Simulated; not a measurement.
Geometry optimisation: input, command and trajectory.

```yaml
crystal:
  lattice:
    - [3.2333355646, 0.0, 0.0]
    - [-1.6166677823, 2.8001507379, 0.0]
    - [0.0, 0.0, 15.0838262879]
  atoms:
    - { symbol: Ta, position: [0.3333333333, 0.6666666667, 0.25] }
    - { symbol: Ta, position: [0.6666666667, 0.3333333333, 0.75] }
    - { symbol: S, position: [0.3333333333, 0.6666666667, 0.6443541382] }
    - { symbol: S, position: [0.6666666667, 0.3333333333, 0.1443541382] }
    - { symbol: S, position: [0.3333333333, 0.6666666667, 0.8556458618] }
    - { symbol: S, position: [0.6666666667, 0.3333333333, 0.3556458618] }
basis:
  ecutwfc: 420
kpoints:
  mp_grid: { grid: [12, 12, 4] }
hamiltonian:
  xc: pbe
scf:
  occupations: { method: gaussian, width: 0.1 }
output:
  forces: true
  stress: true
  eigenvalues: true
  write_density: true
  write_potential: true
  elf: true
  volumetric_format: npy
relax:
  adjacent_minimum: "off"
  f_tol: 0.01
  max_steps: 60
  cell: { stress_tol: 0.1 }
```

```bash
dft run input.yaml --threads 1 --pin off --max-ram 2560MiB --backend cpu --events-out ev --progress --plain --runs-dir out
```

These are results of an electronic-structure code, DFT PBE, scalar-relativistic, plane waves, PAW, not measurements.

Of 11 frames 9 are shown, positions in Å and forces in eV/Å; the SCF threshold varies from step to step. Steps run on the plane waves of an earlier cell, with a Pulay correction in the pressure. The basis is chosen afresh for the last frame, the zero of the energies, and at times for earlier ones too; energy and pressure step there, also at an unchanged geometry. The mark taken_back stands on steps that the optimiser undid.

```xyz
6
Lattice="3.2333 0.0000 0.0000 -1.6167 2.8002 0.0000 0.0000 0.0000 15.0838" Properties=species:S:1:pos:R:3:forces:R:3 pbc="T T T" step=1 free_energy_over_end_meV_per_atom=35.45 pressure_GPa=5.38
Ta    0.0000    1.8668    3.7710    0.0000    0.0000    0.0000
Ta    1.6167    0.9334   11.3129    0.0000    0.0000    0.0000
S     0.0000    1.8668    9.7193    0.0000    0.0000   -0.0789
S     1.6167    0.9334    2.1774    0.0000    0.0000   -0.0789
S     0.0000    1.8668   12.9064    0.0000    0.0000    0.0789
S     1.6167    0.9334    5.3645    0.0000    0.0000    0.0789
6
Lattice="3.3932 0.0000 0.0000 -1.6966 2.9386 0.0000 0.0000 0.0000 14.9365" Properties=species:S:1:pos:R:3:forces:R:3 pbc="T T T" step=2 free_energy_over_end_meV_per_atom=10.87 pressure_GPa=-0.86
Ta    0.0000    1.9591    3.7341    0.0000    0.0000    0.0000
Ta    1.6966    0.9795   11.2024    0.0000    0.0000    0.0000
S     0.0000    1.9591    9.6748    0.0000    0.0000   -0.3481
S     1.6966    0.9795    2.2065    0.0000    0.0000   -0.3481
S     0.0000    1.9591   12.7300    0.0000    0.0000    0.3481
S     1.6966    0.9795    5.2617    0.0000    0.0000    0.3481
6
Lattice="3.3441 0.0000 0.0000 -1.6721 2.8961 0.0000 0.0000 0.0000 14.9497" Properties=species:S:1:pos:R:3:forces:R:3 pbc="T T T" step=3 free_energy_over_end_meV_per_atom=0.94 pressure_GPa=0.10
Ta    0.0000    1.9307    3.7374    0.0000    0.0000    0.0000
Ta    1.6721    0.9654   11.2122    0.0000    0.0000    0.0000
S     0.0000    1.9307    9.6542    0.0000    0.0000   -0.0757
S     1.6721    0.9654    2.1794    0.0000    0.0000   -0.0757
S     0.0000    1.9307   12.7703    0.0000    0.0000    0.0757
S     1.6721    0.9654    5.2955    0.0000    0.0000    0.0757
6
Lattice="3.3398 0.0000 0.0000 -1.6699 2.8923 0.0000 0.0000 0.0000 14.9119" Properties=species:S:1:pos:R:3:forces:R:3 pbc="T T T" step=4 free_energy_over_end_meV_per_atom=0.74 pressure_GPa=0.05
Ta    0.0000    1.9282    3.7280    0.0000    0.0000    0.0000
Ta    1.6699    0.9641   11.1840    0.0000    0.0000    0.0000
S     0.0000    1.9282    9.6211    0.0000    0.0000   -0.0148
S     1.6699    0.9641    2.1651    0.0000    0.0000   -0.0148
S     0.0000    1.9282   12.7468    0.0000    0.0000    0.0148
S     1.6699    0.9641    5.2909    0.0000    0.0000    0.0148
6
Lattice="3.3397 0.0000 0.0000 -1.6699 2.8923 0.0000 0.0000 0.0000 14.8559" Properties=species:S:1:pos:R:3:forces:R:3 pbc="T T T" step=5 free_energy_over_end_meV_per_atom=0.68 pressure_GPa=-0.03
Ta    0.0000    1.9282    3.7140    0.0000    0.0000    0.0000
Ta    1.6699    0.9641   11.1419    0.0000    0.0000    0.0000
S     0.0000    1.9282    9.5778    0.0000    0.0000    0.0068
S     1.6699    0.9641    2.1499    0.0000    0.0000    0.0068
S     0.0000    1.9282   12.7060    0.0000    0.0000   -0.0068
S     1.6699    0.9641    5.2781    0.0000    0.0000   -0.0068
6
Lattice="3.3405 0.0000 0.0000 -1.6702 2.8929 0.0000 0.0000 0.0000 13.8372" Properties=species:S:1:pos:R:3:forces:R:3 pbc="T T T" step=7 free_energy_over_end_meV_per_atom=0.26 pressure_GPa=0.42 taken_back
Ta    0.0000    1.9286    3.4593    0.0000    0.0000    0.0000
Ta    1.6702    0.9643   10.3779    0.0000    0.0000    0.0000
S     0.0000    1.9286    8.8203    0.0000    0.0000   -0.0984
S     1.6702    0.9643    1.9017    0.0000    0.0000   -0.0984
S     0.0000    1.9286   11.9355    0.0000    0.0000    0.0984
S     1.6702    0.9643    5.0169    0.0000    0.0000    0.0984
6
Lattice="3.3405 0.0000 0.0000 -1.6702 2.8929 0.0000 0.0000 0.0000 14.2793" Properties=species:S:1:pos:R:3:forces:R:3 pbc="T T T" step=8 free_energy_over_end_meV_per_atom=0.16 pressure_GPa=-0.02
Ta    0.0000    1.9286    3.5698    0.0000    0.0000    0.0000
Ta    1.6702    0.9643   10.7095    0.0000    0.0000    0.0000
S     0.0000    1.9286    9.1460    0.0000    0.0000    0.0014
S     1.6702    0.9643    2.0063    0.0000    0.0000    0.0014
S     0.0000    1.9286   12.2730    0.0000    0.0000   -0.0014
S     1.6702    0.9643    5.1333    0.0000    0.0000   -0.0014
6
Lattice="3.3404 0.0000 0.0000 -1.6702 2.8928 0.0000 0.0000 0.0000 13.9345" Properties=species:S:1:pos:R:3:forces:R:3 pbc="T T T" step=9 free_energy_over_end_meV_per_atom=0.07 pressure_GPa=0.11
Ta    0.0000    1.9286    3.4836    0.0000    0.0000    0.0000
Ta    1.6702    0.9643   10.4509    0.0000    0.0000    0.0000
S     0.0000    1.9286    8.8890    0.0000    0.0000   -0.0243
S     1.6702    0.9643    1.9217    0.0000    0.0000   -0.0243
S     0.0000    1.9286   12.0128    0.0000    0.0000    0.0243
S     1.6702    0.9643    5.0455    0.0000    0.0000    0.0243
6
Lattice="3.3404 0.0000 0.0000 -1.6702 2.8928 0.0000 0.0000 0.0000 14.1026" Properties=species:S:1:pos:R:3:forces:R:3 pbc="T T T" step=11 free_energy_over_end_meV_per_atom=0.00 pressure_GPa=0.00
Ta    0.0000    1.9286    3.5256    0.0000    0.0000    0.0000
Ta    1.6702    0.9643   10.5769    0.0000    0.0000    0.0000
S     0.0000    1.9286    9.0136    0.0000    0.0000   -0.0008
S     1.6702    0.9643    1.9623    0.0000    0.0000   -0.0008
S     0.0000    1.9286   12.1402    0.0000    0.0000    0.0008
S     1.6702    0.9643    5.0890    0.0000    0.0000    0.0008
```

Time: 2.6 min on 1 thread of Arm Neoverse V2, with other jobs on the host, peak memory 0.5 GiB.

Spin–orbit coupling is left out, which can shift energies with elements as heavy as these. The cell holds layers, and where no dispersion correction was added their binding is poorly described.